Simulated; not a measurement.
## ScF$_{3}$, a database entry at a rescaled volume

```yaml
crystal:
  lattice:
    - [4.05558, 0.00000, 0.00000]
    - [0.00000, 4.05558, 0.00000]
    - [0.00000, 0.00000, 4.05558]
  atoms:
    - { symbol: Sc, position: [0.00000, 0.00000, 0.00000] }
    - { symbol: F, position: [0.50000, 0.00000, 0.00000] }
    - { symbol: F, position: [0.00000, 0.50000, 0.00000] }
    - { symbol: F, position: [0.00000, 0.00000, 0.50000] }
```

The numbers come from plane-wave PAW DFT: PBE, spin-orbit coupling, 420 eV, 6×6×6 Γ-centred k points, fermi-dirac occupations (width 0.1 eV). Nothing was relaxed.

The state carries no moments; the state need not be the lowest.

Task: Which orbitals make up the band edges?

Result: Within 0.7 eV of the edges, the states project mainly on F p (99 %) below the gap and on Sc d (94 %) above it.

Task: Is the cell too large or too small?

Result: The pressure is 0.5 GPa (compression positive), so with the atoms held at these fractions the cell would first expand.

Task: Metal or insulator? Give the gap.

Result: The gap is 6.16 eV, indirect (the least direct gap found is 6.66 eV).

Task: What is the formation energy?

Result: -3.97 eV an atom against the elements' usual phases (free molecules for gases, crystals otherwise, with no correction for O₂ or N₂), so it is bound against them; other compounds may still compete. Relaxing would lower it.

Origin: a database entry at a rescaled volume.

Run time: the run behind this (4 atoms in its input) needed 23 s on 2 threads (processor not recorded). The program was a development build.
